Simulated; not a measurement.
Write the native input for the program that does the following.

```yaml
Task: single point
Functional: PBE
Potentials_or_basis: all-electron LAPW, scalar-relativistic
Cutoff: 253 eV (chosen from the basis error)
Basis_error_allowed: 0.001 eV/atom
k_mesh: 9 × 9 × 9
Occupations: fermi-dirac, width 0.05 eV
Spin: no spin polarisation
```

SiOs:

```
Os Si
1.0
     2.93779    0.00000    0.00000
     0.00000    2.93779    0.00000
     0.00000    0.00000    2.93779
Os Si
1 1
Direct
  0.00000 0.00000 0.00000
  0.50000 0.50000 0.50000
```

The cell comes from a database or a generator and needn't be the stable form of this composition.

The input as run:

input.yaml

```yaml
crystal:
  lattice:
    - [2.937789, 0.0, 0.0]
    - [0.0, 2.937789, 0.0]
    - [0.0, 0.0, 2.937789]
  atoms:
    - { symbol: Os, position: [0.0, 0.0, 0.0] }
    - { symbol: Si, position: [0.5, 0.5, 0.5] }
kpoints:
  mp_grid: { grid: [9, 9, 9] }
scf:
  occupations: { method: fermi_dirac, width: 0.05 }
hamiltonian:
  xc: pbe
  pseudopotentials: { kind: all_electron, lapw: { basis_error: 0.001 } }
output:
  forces: true
  stress: true
  eigenvalues: true
  populations: true
```

Potentials or basis: all-electron LAPW, scalar-relativistic.

Launch:

```bash
$ dft run input.yaml --threads 1 --pin off --max-ram 2560MiB --backend cpu --events-out ev --progress --plain --runs-dir out
```

Results of the run:

```
Pressure               : 6.4 GPa
Band gap on the k mesh : none (metal or under the smearing width)
```

Run time: 7.3 s on 1 thread of Intel(R) Xeon(R) Platinum 8488C (Sapphire Rapids) (shared host), peak memory 0.36 GiB.
